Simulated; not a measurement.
A plane-wave DFT run (scalar-relativistic PAW potentials unless the input names others): input and command.

```yaml
crystal:
  lattice:
    - [0.0, 2.7169171024, 2.7169171024]
    - [2.7169171024, 0.0, 2.7169171024]
    - [2.7169171024, 2.7169171024, 0.0]
  atoms:
    - { symbol: Si, position: [0.75, 0.75, 0.75] }
    - { symbol: Si, position: [0.5, 0.5, 0.5] }
basis:
  ecutwfc: 420
kpoints:
  mp_grid: { grid: [12, 12, 12], kspacing: 0.3 }
hamiltonian:
  xc: pbesol
scf:
  occupations: { method: gaussian, width: 0.02 }
  max_iter: 80
output:
  forces: true
  eigenvalues: true
  stress: true
```

```bash
dft run input.yaml --threads 4 --pin off --max-ram 10240MiB --backend cpu --events-out ev --progress --plain --runs-dir out
```

Q: What will the program do with this input?

A: The program refuses it, because of a mesh typed together with a spacing (kpoints.mp_grid.kspacing: not typed → 0.3). Without that key it is accepted.

Abridged log:
```
Error: invalid value for `kpoints.mp_grid.kspacing`: mutually exclusive with `grid` — set one or the other
```